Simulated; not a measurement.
The calculation used an electronic-structure code, DFT PBE, scalar-relativistic, plane waves, PAW.

Cutoff 420 eV; k points 10×10×10 on the computed 4-atom cell (Γ-centred); Gaussian smearing, width 0.10 eV; no spin polarisation.

Structure with the computed forces (eV/Å) in the last three columns:

```xyz
4
Lattice="0.0727 3.3505 3.3278 3.2410 0.0017 3.3987 3.0606 3.2410 0.1821" Properties=species:S:1:pos:R:3:forces:R:3 pbc="T T T" pressure_GPa=-0.85
Li    1.5765    1.6258    1.6795    0.0040    0.0430    0.1370
Li    0.0171    0.0225    0.0476   -0.0040   -0.0430   -0.1370
Al    4.8269    4.9754    5.1490   -0.5240   -0.3040    0.4800
Al    3.1410    3.2661    3.4869    0.5240    0.3040   -0.4800
```

Stress tensor (GPa, compression positive):

```
 0.36  2.47 -4.75
 2.47 -1.73 -2.20
-4.75 -2.20 -1.20
```

Cost: the PBE single point behind this (4 atoms in its input) took 10 s of wall time on one thread (processor not recorded). The program was a development build.
